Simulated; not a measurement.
**How far is PAW off for BaHCl?**

```
Ba H Cl
1.0
     4.40800    0.00000    0.00000
     0.00000    4.40800    0.00000
     0.00000    0.00000    7.20200
Ba H Cl
2 2 2
Direct
  0.00000 0.50000 0.21500
  0.50000 0.00000 0.78500
  0.00000 0.00000 0.00000
  0.50000 0.50000 0.00000
  0.00000 0.50000 0.65000
  0.50000 0.00000 0.35000
```

Atoms are numbered in the order listed.

The cell is COD entry 9009159, as deposited and not checked against the literature; nothing was relaxed.

Spin–orbit coupling is left out, though it moves levels of the heavy atoms by tenths of an eV or more.

Methods: DFT, PBE, PAW with the program's default frozen-core files, scalar-relativistic; DFT, PBE, all-electron LAPW, scalar-relativistic.

For PAW: a Γ-centred 6×6×4 k mesh, Fermi–Dirac smearing of 0.02 eV, cutoff 420 eV, no spin polarisation. LAPW targets a basis error of 0.5 meV/atom. The runs share mesh, smearing and spin set-up. Plane-wave (PAW) pressures include the program's estimate of the Pulay term.

Stress and pressure are positive in compression.

Levels count from the top of the valence band.

PAW results:

```csv
quantity,PAW
pressure (GPa),0.48
stress xx (GPa),0.27
stress zz (GPa),0.91
"force on Ba1, z (eV/Å)",-0.375
"force on Cl5, z (eV/Å)",0.092
band gap (eV),3.284
highest filled level at Γ (eV),-0.282
lowest empty level at Γ (eV),3.869
highest filled level at M (eV),-0.291
lowest empty level at M (eV),4.333
highest filled level at Z (eV),0.000
lowest empty level at Z (eV),3.284
```

What does full-potential LAPW give for the same quantities?


```json
{"quantity": "pressure (GPa)", "LAPW": "0.49"}
{"quantity": "stress xx (GPa)", "LAPW": "0.27"}
{"quantity": "stress zz (GPa)", "LAPW": "0.91"}
{"quantity": "force on Ba1, z (eV/Å)", "LAPW": "-0.375"}
{"quantity": "force on Cl5, z (eV/Å)", "LAPW": "0.092"}
{"quantity": "band gap (eV)", "LAPW": "3.285"}
{"quantity": "highest filled level at Γ (eV)", "LAPW": "-0.282"}
{"quantity": "lowest empty level at Γ (eV)", "LAPW": "3.870"}
{"quantity": "highest filled level at M (eV)", "LAPW": "-0.291"}
{"quantity": "lowest empty level at M (eV)", "LAPW": "4.333"}
{"quantity": "highest filled level at Z (eV)", "LAPW": "0.000"}
{"quantity": "lowest empty level at Z (eV)", "LAPW": "3.285"}
```

Of two timed runs behind this (inputs of 6 atoms), the shorter needed 15 s of wall time and the longer 17 s, on 2 threads (processor not recorded). The program was a development build.
